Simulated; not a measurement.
NaCuO2, DFT, PBE, PAW with the program's default frozen-core files, scalar-relativistic, run on 1 thread of Arm Neoverse V1 on a shared host.

The cell is COD entry 1527508, as deposited and not checked against the literature; nothing was relaxed.

Command: `dft run input.yaml --threads 1 --pin off --max-ram 4096MiB --backend cpu --events-out ev --progress --plain --runs-dir out`

```yaml
crystal:
  lattice:
    - [3.1770277081, -1.374, 0.0]
    - [3.1770277081, 1.374, 0.0]
    - [-3.1215948533, 0.0, 5.24582714]
  atoms:
    - { symbol: Na, position: [0.5, 0.5, 0.5] }
    - { symbol: Cu, position: [0.0, 0.0, 0.0] }
    - { symbol: O, position: [0.655, 0.655, 0.23] }
    - { symbol: O, position: [0.345, 0.345, 0.77] }
kpoints:
  mp_grid: { grid: [16, 16, 8] }
  band_path:
    path:
      - [0.0, 0.0, 0.0]
      - [-0.313317243, 0.313317243, 0.0]
      - [-0.686682757, -0.313317243, 0.0]
      - [-0.5, -0.5, 0.0]
      - [0.0, 0.0, 0.0]
      - [-0.5, -0.5, 0.5]
      - [-0.7203859503, -0.2796140497, 0.5]
      - [-0.2796140497, 0.2796140497, 0.5]
      - [0.0, 0.0, 0.5]
    npoints: 14
scf:
  occupations: { method: fermi_dirac, width: 0.05 }
hamiltonian:
  xc: pbe
  pseudopotentials: { kind: paw }
output:
  forces: true
  stress: true
  eigenvalues: true
  efg: { contact_densities: true }
  populations: true
  bader: true
  dos: { projected: true, de: 0.2, e_range: [-14, 8] }
  write_density: true
  write_potential: true
  elf: true
  volumetric_format: npy
```

Problem. How large is the problem that the program sets up?

Solution. 554 irreducible k-points, 897 plane waves at Γ, 24 bands.

Problem. Estimate the wall time and the peak memory.

Solution. 79 s of wall time for 8 SCF iterations, with a peak of 0.69 GiB. Times on shared machines scatter by tens of per cent.
